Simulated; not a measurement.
Calculated ⁴⁹Ti NMR of the central transition for Ca2TiAlSi2O9F

Cell: a computed structure from the Materials Project (it need not be an observed phase), taken as it stands.

```
Ca Ti Al Si O F
1.0
     5.42506    0.00000    0.00000
    -1.47293    5.26797    0.00000
    -1.77707   -2.40434    6.49371
Ca Ti Al Si O F
2 1 1 2 9 1
Direct
  0.17100 0.84010 0.75570
  0.82875 0.16149 0.24437
  0.50617 0.49336 0.47818
  0.50106 0.49889 0.00419
  0.17849 0.81020 0.24471
  0.82005 0.19080 0.75685
  0.60641 0.19692 0.88454
  0.18792 0.60984 0.38528
  0.39038 0.80412 0.11470
  0.81385 0.39265 0.61860
  0.25304 0.12005 0.40772
  0.13002 0.25940 0.90800
  0.74372 0.87935 0.59865
  0.86960 0.74147 0.09027
  0.56954 0.42894 0.24652
  0.43001 0.57242 0.76172
```

Atoms are numbered from 1 in the order listed; like atoms form one site, named after its first atom.

Level of theory: DFT, PBE, plane waves and PAW, scalar-relativistic, 420 eV cutoff, Γ-centred 5×5×4 k-points, Fermi–Dirac smearing 0.02 eV.

⁴⁹Ti has I = 7/2 and Q = 247.0 mb (Pyykkö 2018); at 18.8 T its Larmor frequency is ν₀ = 45.2 MHz. Only the quadrupole interaction is simulated: positions count from each site's isotropic chemical shift, and shift anisotropy, dipolar and J coupling are left out.

(1) Simulate the second-order pattern (static powder, Gaussian broadening 3 kHz) of site Ti (5 O at 1.74–2.02 Å, 1 F at 2.13 Å).

Answers

(1) The calculation gives C_Q = 14.2 MHz and η = 0.67, so ν_Q = 1.01 MHz and the centre of gravity lies at -289 ppm (-13.1 kHz).

offset (kHz), height and a bar:
```
    -68.6          0 
    -64.0         13 ####
    -59.4         35 ###########
    -54.8         38 ###########
    -50.2         40 ############
    -45.6         42 #############
    -41.0         44 #############
    -36.4         48 ##############
    -31.8         51 ###############
    -27.2         56 #################
    -22.6         63 ###################
    -18.0         74 ######################
    -13.4         98 #############################
     -8.8         88 ###########################
     -4.2         79 ########################
      0.4         79 ########################
      5.0         76 #######################
      9.6        100 ##############################
     14.2         59 ##################
     18.8         40 ############
     23.4         35 ###########
     28.0         32 ##########
     32.6         11 ###
     37.2          0
```

Cost: the run behind this (16 atoms in its input) took 1.8 min (wall time) on one thread of Arm Neoverse V1. The command was `dft run input.yaml --threads 1 --pin off --max-ram 2560MiB --backend cpu --events-out ev --progress --plain --runs-dir out`. The host was shared with other jobs. The program was a development build.
